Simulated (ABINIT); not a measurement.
# TiSe2 (P-3m1) in ABINIT: further runs

One crystal, TiSe2, is run at these levels: rPW86PBE, RPBE, LDA-VWN; tasks: band structure.

The COD entry that gives the cell may itself be a prediction, so a difference from it is no test against experiment.

Program: ABINIT 10.8.3 (patched build). These are calculated values, not measurements. Logs are shortened: lines on timing, memory, paths and dates and some standing lists are left out, and cuts for length are marked. The log counts tension as positive stress, the text compression.

## (1) The structure

It takes space group P-3m1 (No. 164, trigonal). The conventional cell has a = 3.536 Å, b = 3.536 Å, c = 6.004 Å, α = 90.00°, β = 90.00°, γ = 120.00°. Around Se (site symmetry 3m) lie 3 Ti at 2.55 Å. Around Ti (site symmetry -3m) lie 6 Se at 2.55 Å.

## (2) Band structure, rPW86PBE

run.abi

```
# Datasets: ground state, then fixed potential
ndtset 2

# Pseudopotentials
pp_dirpath "./"
pseudos "Se.GGA_PBE-JTH.xml, Ti.GGA_PBE-JTH.xml"

# Structure
acell 3*1.0 Angstrom
rprim
     3.5360000000     0.0000000000     0.0000000000
    -1.7680000000     3.0622658278     0.0000000000
     0.0000000000     0.0000000000     6.0040000000
ntypat 2
znucl 34 22
natom 3
typat 1 1 2
xcart
     3.3410357887     1.9289479116     8.4504379778
    -0.0000000003     3.8578958238     2.8954776745
     0.0000000000     0.0000000000     0.0000000000

# Plane-wave basis
ecut 15.0
pawecutdg 30.0

# Exchange and correlation
ixc -144130

# Bands and occupations
occopt 3
tsmear 0.05 eV

# SCF cycle
nstep 100

# Output
iomode 3
prtwf 0
prteig 0
prtebands 0
enunit 1
prtden1 1

# Dataset 1
kptopt1 1
ngkpt1 9 9 5
nshiftk1 1
shiftk1 0.0 0.0 0.0
nband1 16
tolvrs1 1.0e-9

# Dataset 2: bands along G-M-K-G-A-L-H-A
iscf2 -2
getden2 1
nband2 20
nbdbuf2 2
tolwfr2 1.0e-12
kptopt2 -7
ndivsm2 8
prteig2 1
kptbounds2
     0.0000000000     0.0000000000     0.0000000000
     0.5000000000     0.0000000000     0.0000000000
     0.3333333333     0.3333333333     0.0000000000
     0.0000000000     0.0000000000     0.0000000000
     0.0000000000     0.0000000000     0.5000000000
     0.5000000000     0.0000000000     0.5000000000
     0.3333333333     0.3333333333     0.5000000000
     0.0000000000     0.0000000000     0.5000000000
```

Potentials or basis: JTH PAW PBE v2.0.

Run with:

```bash
abinit run.abi > log 2>&1
```

run.abo:

```text
.Version 10.8.3 of ABINIT
 DATASET    1 : space group P-3 m 1 (#164); Bravais hP (primitive hexag.)
================================================================================
 Values of the parameters that define the memory need for DATASET  1.
     intxc =       0    ionmov =       0      iscf =      17    lmnmax =      18
     lnmax =       6     mgfft =      40  mpssoang =       3    mqgrid =    3001
     natom =       3  nloc_mem =       2    nspden =       1   nspinor =       1
    nsppol =       1      nsym =      12    n1xccc =       1    ntypat =       2
    occopt =       3   xclevel =       2
       mpw =        1230          nfft =       23040          nkpt =          50
 PAW method is used; the additional fine FFT grid is defined by:
   mgfftf=        60    nfftf =     77760
================================================================================
================================================================================

 DATASET    2 : space group P-3 m 1 (#164); Bravais hP (primitive hexag.)
================================================================================
 Values of the parameters that define the memory need for DATASET  2.
     intxc =       0    ionmov =       0      iscf =      -2    lmnmax =      18
     lnmax =       6     mgfft =      40  mpssoang =       3    mqgrid =    3001
     natom =       3  nloc_mem =       2    nspden =       1   nspinor =       1
    nsppol =       1      nsym =      12    n1xccc =       1    ntypat =       2
    occopt =       3   xclevel =       2
       mpw =        1238          nfft =       23040          nkpt =          95
 PAW method is used; the additional fine FFT grid is defined by:
   mgfftf=        60    nfftf =     77760
================================================================================
================================================================================

--------------------------------------------------------------------------------
------------- Echo of variables that govern the present computation ------------
--------------------------------------------------------------------------------
 -outvars: echo values of preprocessed input variables --------
            acell      1.8897261259E+00  1.8897261259E+00  1.8897261259E+00 Bohr
              amu      7.89600000E+01  4.78800000E+01
             ecut      1.50000000E+01 Hartree
           enunit           1
           getden1          0
           getden2          1
             iscf1         17
             iscf2         -2
                       outvar_i_n : Printing only first  50 k-points.
              ixc     -144130
           jdtset        1    2
                       outvar_i_n : Printing only first  50 k-points.
           kptopt1          1
           kptopt2         -7
         kptrlatt        9    0    0      0    9    0      0    0    5
          kptrlen1     5.67295783E+01
          kptrlen2     3.00000000E+01
            natom           3
            nband1         16
            nband2         20
           nbdbuf1          0
           nbdbuf2          2
           ndtset           2
           ndivsm1          0
           ndivsm2          8
            ngfft          24      24      40
          ngfftdg          36      36      60
             nkpt1         50
             nkpt2         95
            nstep         100
             nsym          12
           ntypat           2
           occopt           3
        pawecutdg      3.00000000E+01 Hartree
         pawxcdev           0
        prtebands           0
           prteig1          0
           prteig2          1
            prtwf           0
            rprim      3.5360000000E+00  0.0000000000E+00  0.0000000000E+00
                      -1.7680000000E+00  3.0622658278E+00  0.0000000000E+00
                       0.0000000000E+00  0.0000000000E+00  6.0040000000E+00
           shiftk1     0.00000000E+00  0.00000000E+00  0.00000000E+00
           shiftk2     5.00000000E-01  5.00000000E-01  5.00000000E-01
          spgroup         164
           tolvrs1     1.00000000E-09
           tolvrs2     0.00000000E+00
           tolwfr1     0.00000000E+00
           tolwfr2     1.00000000E-12
           tsmear      1.83746611E-03 Hartree
            typat      1  1  2
           useylm           1
                       outvars : Printing only first  50 k-points.
           xangst      1.7680000000E+00  1.0207552759E+00  4.4717791990E+00
                       1.2904819516E-17  2.0415105519E+00  1.5322208010E+00
                       0.0000000000E+00  0.0000000000E+00  0.0000000000E+00
            xcart      3.3410357906E+00  1.9289479131E+00  8.4504379816E+00
[... 231 lines left out ...]
 R(1)=  6.6820716  0.0000000  0.0000000  G(1)=  0.1496542  0.0864029  0.0000000
 R(2)= -3.3410358  5.7868437  0.0000000  G(2)=  0.0000000  0.1728058  0.0000000
 R(3)=  0.0000000  0.0000000 11.3459157  G(3)=  0.0000000  0.0000000  0.0881374
 Unit cell volume ucvol=  4.3872505E+02 bohr^3
 Angles (23,13,12)=  9.00000000E+01  9.00000000E+01  1.20000000E+02 degrees

 Coarse grid specifications (used for wave-functions):

 getcut: wavevector=  0.0000  0.0000  0.0000  ngfft=  24  24  40
         ecut(hartree)=     15.000   => boxcut(ratio)=   2.02213

 Fine grid specifications (used for densities):

 getcut: wavevector=  0.0000  0.0000  0.0000  ngfft=  36  36  60
         ecut(hartree)=     30.000   => boxcut(ratio)=   2.14480
--------------------------------------------------------------------------------

================================================================================
 Non-SCF case, kpt    1 (  0.00000  0.00000  0.00000), residuals and eigenvalues=
  8.34E-13  5.57E-13  3.87E-13  2.71E-13  8.68E-13  6.36E-13  9.49E-13  5.14E-13
  2.72E-13  1.62E-13  3.40E-13  8.01E-13  5.53E-13  7.74E-13  6.23E-13  4.45E-13
  1.53E-13  3.52E-13  4.12E-13  3.52E-11
 -2.0247E+00 -1.1491E+00 -1.1490E+00 -1.1490E+00 -4.1762E-01 -3.6598E-01
 -9.8633E-02  1.0937E-02  1.0937E-02  1.0284E-01  1.1273E-01  1.1273E-01
  1.1333E-01  1.1333E-01  1.2022E-01  2.1664E-01  2.1664E-01  3.1039E-01
  3.1206E-01  4.4727E-01
 Non-SCF case, kpt    2 (  0.03125  0.00000  0.00000), residuals and eigenvalues=
  6.55E-13  6.38E-13  7.10E-13  6.44E-13  2.18E-13  2.98E-13  6.33E-13  4.71E-13
  2.82E-13  3.61E-13  6.24E-13  1.35E-13  3.17E-13  5.56E-13  2.55E-13  7.86E-13
[... 735 lines left out ...]
  7.05E-14  6.29E-13  3.55E-13  4.50E-13  1.07E-13  3.83E-13  1.92E-13  7.57E-13
  3.95E-13  1.39E-13  2.19E-11  4.85E-05
 -2.0247E+00 -1.1491E+00 -1.1490E+00 -1.1490E+00 -4.0267E-01 -3.8664E-01
 -3.9607E-02 -2.9518E-03  1.3023E-02  1.6934E-02  9.7799E-02  1.0015E-01
  1.1594E-01  1.1682E-01  1.4336E-01  2.2590E-01  2.2798E-01  3.3155E-01
  3.7897E-01  4.4502E-01
 Non-SCF case, kpt   95 (  0.00000  0.00000  0.50000), residuals and eigenvalues=
  3.46E-13  4.83E-13  8.48E-13  3.08E-13  5.22E-13  2.32E-13  4.25E-13  2.93E-13
  2.39E-13  8.77E-13  9.95E-13  4.59E-13  1.53E-13  1.87E-13  2.17E-13  2.80E-13
  3.70E-13  2.30E-13  1.14E-10  1.03E-07
 -2.0247E+00 -1.1491E+00 -1.1490E+00 -1.1490E+00 -4.0306E-01 -3.8686E-01
 -3.9995E-02  1.2473E-03  1.2923E-02  1.2923E-02  1.0524E-01  1.0524E-01
  1.1222E-01  1.1222E-01  1.4118E-01  2.2865E-01  2.2865E-01  3.2830E-01
  3.7695E-01  4.4607E-01

--- !ResultsGS
iteration_state: {dtset: 2, }
comment   : Summary of ground state results
lattice_vectors:
- [  6.6820716,   0.0000000,   0.0000000, ]
- [ -3.3410358,   5.7868437,   0.0000000, ]
- [  0.0000000,   0.0000000,  11.3459157, ]
lattice_lengths: [   6.68207,    6.68207,   11.34592, ]
lattice_angles: [ 90.000,  90.000, 120.000, ] # degrees, (23, 13, 12)
lattice_volume:   4.3872505E+02
convergence: {deltae:  0.000E+00, res2:  0.000E+00, residm:  9.951E-13, diffor:  0.000E+00, }
etotal    :  -7.81001939E+01
entropy   :   0.00000000E+00
fermie    :   9.68134440E-02
cartesian_stress_tensor: null
pressure_GPa: null
xred      :
- [  6.6667E-01,   3.3333E-01,   7.4480E-01, Se]
- [  3.3333E-01,   6.6667E-01,   2.5520E-01, Se]
- [  0.0000E+00,   0.0000E+00,   0.0000E+00, Ti]
cartesian_forces: null
force_length_stats: {min: null, max: null, mean: null, }
...

 Integrated electronic density in atomic spheres:
 ------------------------------------------------
 Atom  Sphere_radius  Integrated_density
    1        2.21132          3.99885262
    2        2.21132          3.99885262
    3        2.30803         10.13395395

================================================================================

 ----iterations are completed or convergence reached----

 Mean square residual over all n,k,spin=   48.219E-14; max=  99.508E-14
 reduced coordinates (array xred) for    3 atoms
       0.666666666667      0.333333333333      0.744799999832
       0.333333333333      0.666666666667      0.255200000168
       0.000000000000      0.000000000000      0.000000000000

 cartesian coordinates (angstrom) at end:
    1      1.76800000000000     1.02075527593333     4.47177919899147
    2      0.00000000000000     2.04151055186667     1.53222080100853
    3      0.00000000000000     0.00000000000000     0.00000000000000
 length scales=  1.889726125908  1.889726125908  1.889726125908 bohr
              =  1.000000000000  1.000000000000  1.000000000000 angstroms
 Eigenvalues (   eV  ) for nkpt=  95  k points:
 kpt#   1, nband= 20, wtk=  1.00000, kpt=  0.0000  0.0000  0.0000 (reduced coord)
 -55.09618  -31.26919  -31.26582  -31.26582  -11.36412   -9.95869   -2.68395    0.29762
   0.29762    2.79847    3.06740    3.06740    3.08400    3.08400    3.27124    5.89506
   5.89506    8.44601    8.49162   12.17083
 kpt#   2, nband= 20, wtk=  1.00000, kpt=  0.0313  0.0000  0.0000 (reduced coord)
 -55.09611  -31.26902  -31.26666  -31.26601  -11.35361   -9.95521   -2.66979    0.27164
   0.30074    2.79564    2.82476    2.87608    3.17628    3.26695    3.34945    5.85390
   5.88930    8.53615    8.55856   12.21288
 kpt#   3, nband= 20, wtk=  1.00000, kpt=  0.0625  0.0000  0.0000 (reduced coord)
 -55.09591  -31.26916  -31.26848  -31.26658  -11.32228   -9.94489   -2.62750    0.19734
   0.30982    2.48018    2.67381    2.79299    3.17541    3.44358    3.47851    5.75440
   5.87421    8.73943    8.78763   12.01062
 kpt#   4, nband= 20, wtk=  1.00000, kpt=  0.0938  0.0000  0.0000 (reduced coord)
 -55.09557  -31.27318  -31.26764  -31.26749  -11.27066   -9.92811   -2.55757    0.08399
   0.32402    2.07637    2.47350    2.76221    3.15375    3.58538    3.59974    5.64589
   5.85570    9.00970    9.13420   11.85850
 kpt#   5, nband= 20, wtk=  1.00000, kpt=  0.1250  0.0000  0.0000 (reduced coord)
[... 349 lines left out ...]
   0.36914    0.82521    1.94096    2.27555    3.27189    3.51922    4.19686    5.70638
   6.05903    9.58026   10.70693   11.65752
 kpt#  93, nband= 20, wtk=  1.00000, kpt=  0.0370  0.0370  0.5000 (reduced coord)
 -55.09589  -31.26930  -31.26853  -31.26662  -10.92613  -10.50326   -1.04676   -0.27899
   0.36146    0.64368    2.32137    2.50960    3.23384    3.35398    4.04041    5.95463
   6.14908    9.25674   10.46965   11.88747
 kpt#  94, nband= 20, wtk=  1.00000, kpt=  0.0185  0.0185  0.5000 (reduced coord)
 -55.09611  -31.26907  -31.26671  -31.26602  -10.95729  -10.52100   -1.07776   -0.08032
   0.35439    0.46080    2.66125    2.72528    3.15485    3.17874    3.90095    6.14718
   6.20362    9.02193   10.31219   12.10972
 kpt#  95, nband= 20, wtk=  1.00000, kpt=  0.0000  0.0000  0.5000 (reduced coord)
 -55.09618  -31.26926  -31.26582  -31.26582  -10.96776  -10.52696   -1.08832    0.03394
   0.35165    0.35165    2.86384    2.86384    3.05358    3.05358    3.84183    6.22180
   6.22180    8.93358   10.25723   12.13823

== END DATASET(S) ==============================================================
================================================================================

 -outvars: echo values of variables after computation  --------
            acell      1.8897261259E+00  1.8897261259E+00  1.8897261259E+00 Bohr
           etotal1    -7.8100193853E+01
            fcart1    -8.0593127159E-29  1.0857108187E-28 -6.2163335290E-03
                       8.0593127159E-29 -7.7550772766E-29  6.2163335290E-03
                      -0.0000000000E+00 -3.1020309107E-29 -0.0000000000E+00
            rprim      3.5360000000E+00  0.0000000000E+00  0.0000000000E+00
                      -1.7680000000E+00  3.0622658278E+00  0.0000000000E+00
                       0.0000000000E+00  0.0000000000E+00  6.0040000000E+00
           strten1    -1.8697607275E-04 -1.8697607287E-04 -1.8607206870E-04
                       0.0000000000E+00  0.0000000000E+00  0.0000000000E+00
           xangst      1.7680000000E+00  1.0207552759E+00  4.4717791990E+00
                       1.2904819516E-17  2.0415105519E+00  1.5322208010E+00
                       0.0000000000E+00  0.0000000000E+00  0.0000000000E+00
             xred      6.6666666667E-01  3.3333333333E-01  7.4479999983E-01
                       3.3333333333E-01  6.6666666667E-01  2.5520000017E-01
                       0.0000000000E+00  0.0000000000E+00  0.0000000000E+00
 Calculation completed.
```

Run time: 91 s. Hardware: 1 thread of Arm Neoverse V1, shared host; peak memory 0.14 GiB.

Results:

```
Free energy                                           : -2125.2145 eV
Pressure                                              : 5.5 GPa
Largest force                                         : 0.320 eV/Å
Band gap on the k mesh                                : none (metal or under the smearing width)
Valence electrons inside the program's atomic spheres : Se 4.00; Ti 10.13
```

Forces in eV/Å, atoms in the order of the input:
```
Se   0.000  0.000 -0.320
Se   0.000  0.000  0.320
Ti   0.000  0.000  0.000
```

Levels at the corners of the path, in eV from the Fermi level:
| point | band 9 | band 10 | band 11 | band 12 | band 13 | band 14 | band 15 | band 16 |
| --- | --- | --- | --- | --- | --- | --- | --- | --- |
| Γ | -2.34 | 0.16 | 0.43 | 0.43 | 0.45 | 0.45 | 0.64 | 3.26 |
| M | -2.76 | -2.69 | -2.31 | -1.38 | 0.09 | 1.31 | 1.70 | 3.15 |
| K | -3.91 | -2.57 | -2.57 | -2.35 | 1.09 | 1.59 | 1.59 | 2.52 |
| Γ | -2.34 | 0.16 | 0.43 | 0.43 | 0.45 | 0.45 | 0.64 | 3.26 |
| A | -2.28 | -2.28 | 0.23 | 0.23 | 0.42 | 0.42 | 1.21 | 3.59 |
| L | -2.72 | -2.52 | -1.19 | -0.98 | -0.15 | 1.30 | 1.67 | 3.04 |
| H | -3.77 | -3.10 | -2.10 | -2.10 | 1.09 | 1.23 | 1.23 | 3.36 |
| A | -2.28 | -2.28 | 0.23 | 0.23 | 0.42 | 0.42 | 1.21 | 3.59 |

Caveat: the PAW data sets were made with another functional, which shifts forces and pressure a little.

(Part 1 of 2 ends here.)
